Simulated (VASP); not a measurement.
Crystal: PbO (Litharge).

```xyz
4
Lattice="3.9900 0.0000 0.0000 0.0000 3.9900 0.0000 0.0000 0.0000 5.0100" Properties=species:S:1:pos:R:3 pbc="T T T"
Pb    1.9950    0.0000    3.8076
Pb    0.0000    1.9950    1.2024
O     1.9950    1.9950    0.0000
O     0.0000    0.0000    0.0000
```

Base run:

```yaml
Program: VASP 6.6.1
Functional: HSE(alpha, omega)
Potentials_or_basis: VASP PAW PBE potentials, release 64 (Pb_d, O)
Cutoff: 520 eV
k_mesh: 4 × 4 × 3
Occupations: fermi-dirac, width 0.05 eV
Spin: no spin polarisation
```

Its results: band gap on the k mesh 1.42 eV, indirect (least direct gap 2.54 eV); pressure 1.5 GPa; largest force 0.228 eV/Å.

**Question.** The run is repeated on the same cell with these changes: share of exact exchange from 0.1 to 0.5. What comes out?

**Answer.** Band gap on the k mesh 2.57 eV, indirect (least direct gap 4.25 eV); pressure -4.2 GPa; largest force 1.152 eV/Å.

Caveats: the PAW data sets were made with another functional, which shifts forces and pressure a little; spin-orbit coupling is left out, which as a rule narrows the gap of such compounds by several tenths of an eV; an odd mesh through Γ misses points on the zone boundary, where band edges often lie.

Cost: of two timed runs behind this (HSE(alpha single point; inputs of 4 atoms), the shorter took 8.5 min of wall time and the longer 9 min, on one MPI rank of Intel Xeon 6975P-C (Granite Rapids). Launch command: `mpirun -np 1 vasp_std > vasp.out`. The hosts were shared with other jobs, which can slow a run.
